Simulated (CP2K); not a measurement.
NiTe2 (Melonite):

```
CELL_PARAMETERS angstrom
3.86100 0.00000 0.00000
-1.93050 3.34372 0.00000
0.00000 0.00000 5.29700
ATOMIC_POSITIONS crystal
Te 0.66667 0.33333 0.75000
Te 0.33333 0.66667 0.25000
Ni 0.00000 0.00000 0.00000
```

Program: CP2K 2026.2. Alike in all runs: spin collinear, ferromagnetic start; cell as given; k mesh 8 × 8 × 5. Hardware: 1 thread of Arm Neoverse V2, with other jobs on the host.

Order these runs on this cell by their wall time, lowest first.
A. task band structure; level SCAN; potentials or basis POTENTIAL_UZH Te GTH-SCAN-q6, Ni GTH-SCAN-q18; TZVP-MOLOPT-SCAN-GTH, TZVP-MOLOPT-SR-GTH basis; smearing fermi-dirac 0.01 eV; EPS_DEFAULT 1.0E-9; points a segment of the path (NPOINTS) 10; bands added on the path 6; CUTOFF of the grids 850 Ry
B. task band structure; level r2SCAN; potentials or basis POTENTIAL_UZH Te GTH-SCAN-q6, Ni GTH-SCAN-q18; TZVP-MOLOPT-SCAN-GTH, TZVP-MOLOPT-SR-GTH basis; smearing fermi-dirac 0.05 eV; EPS_DEFAULT 1.0E-10; points a segment of the path (NPOINTS) 8; bands added on the path 2; CUTOFF of the grids 850 Ry
C. task single point; level PBEsol; potentials or basis POTENTIAL_UZH Te GTH-PBE-q6; GTH_POTENTIALS Ni GTH-PBE-q18; TZVP-MOLOPT-PBE-GTH, TZVP-MOLOPT-SR-GTH basis; smearing fermi-dirac 0.05 eV; EPS_DEFAULT 1.0E-10; CUTOFF of the grids 600 Ry

C (53 s), B (160 s), A (620 s).
